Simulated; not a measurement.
NaAg₃: what symmetry allows forces and stress to be

```yaml
crystal:
  lattice:
    - [4.33825, 0.07287, -0.08556]
    - [0.07287, 3.95627, -0.07287]
    - [-0.08556, -0.07287, 4.33825]
  atoms:
    - { symbol: Na, position: [0.01299, 0.00173, 0.98701] }
    - { symbol: Ag, position: [0.00477, 0.49754, 0.51323] }
    - { symbol: Ag, position: [0.49547, 0.00319, 0.50453] }
    - { symbol: Ag, position: [0.48677, 0.49754, 0.99523] }
```

Theory: DFT PBE, scalar-relativistic, plane waves, PAW.

Settings: cutoff 420 eV, Γ-centred mesh 8×10×8 on the computed 4-atom cell, Gaussian smearing of 0.10 eV; no spin polarisation.

This distorted cell has space group Cm, with 2 operations.

Question: Without a calculation: in which directions can each atom feel a force?

Answer: A force must be left unchanged by every operation that keeps its atom in place, so it lies in the space that those operations leave fixed. Atoms that the group maps onto each other feel forces of one size.
```json
{"atom": "Na1", "site symmetry": "m", "operations at the site": "2", "equivalent to atom": "1", "allowed force (Cartesian)": "in the plane normal to (0.71, 0.00, 0.71)"}
{"atom": "Ag2", "site symmetry": "1", "operations at the site": "1", "equivalent to atom": "2", "allowed force (Cartesian)": "any direction"}
{"atom": "Ag3", "site symmetry": "m", "operations at the site": "2", "equivalent to atom": "3", "allowed force (Cartesian)": "in the plane normal to (0.71, 0.00, 0.71)"}
{"atom": "Ag4", "site symmetry": "1", "operations at the site": "1", "equivalent to atom": "2", "allowed force (Cartesian)": "any direction"}
```

That leaves 7 independent force components of 12, tied by 2 conditions that the forces sum to zero, so 5 remain. A relaxation in this cell that keeps the symmetry moves the atoms in these directions alone.

Question: And the stress tensor?

Answer: It must be invariant under the point group, which leaves 4 independent components: xx = zz. Further linear relations between components hold in this frame.

Question: Do the computed values obey this?

Answer: Yes. Forces (eV/Å):
```
Na1 -0.334  0.010  0.334
Ag2 -0.232  0.067 -0.377
Ag3  0.190 -0.144 -0.190
Ag4  0.377  0.067  0.232
```

Stress (GPa, compression positive, xx yy zz yz xz xy): 1.77 2.69 1.77 1.26 0.83 -1.26. The program imposes the same operations on density, forces and stress, so this confirms the analysis and is no independent test of the calculation.

Cost: 1 run of about 1.2 core-minutes, on Arm Neoverse N1 (shared hosts).